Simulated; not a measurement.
# A series in space group Pm-3m

All 4 crystals share space group Pm-3m (No. 221) and the same kinds of sites, 2 atoms in the primitive cell. They are database entries and needn't be the stable phases. The set is a selection: crystals with an unstable lattice, a very soft shear in a metal or doubtful stress slopes were left out. Cells are relaxed by PAW under the functional.

Quantity: elastic moduli (Hill averages, relaxed ions; θ_D from sound speeds over directions). Level: PBEsol, all-electron LAPW, scalar-relativistic.

```csv
crystal,cell (conventional),k mesh,smearing (eV),B (GPa),G (GPa),C11 (GPa),C44 (GPa),ν,θ_D (K)
BeNi,a = 2.584 Å,18×18×18,0.10,197,86.4,246,150,0.309,571
CaCd,a = 3.770 Å,12×12×12,0.08,35.7,19.2,46.9,33.0,0.272,215
SrCd,a = 3.980 Å,10×10×10,0.05,?,?,?,?,?,?
CdAg,a = 3.310 Å,12×12×12,0.10,96.3,23.5,104,53.5,0.387,181
```

Q: What did the calculation give for SrCd?

A: B = 27.7 GPa, G = 18.5 GPa, C11 = 46.4 GPa, C44 = 22.2 GPa, ν = 0.227, θ_D = 195 K.

Caveats: no spin polarisation, a magnetic state may lie lower (BeNi); responses of metals move with mesh and smearing; the softest shear constant rests on one k mesh, and a soft shear can herald a distortion on cooling (CdAg).

Run times: 4 timed runs behind this (PBEsol elastic-constant; inputs of 2 atoms) needed 85 s to 5.4 min of wall time each, on one thread of various AMD EPYC and Intel Xeon processors. The hosts were shared with other jobs. The program was a development build.
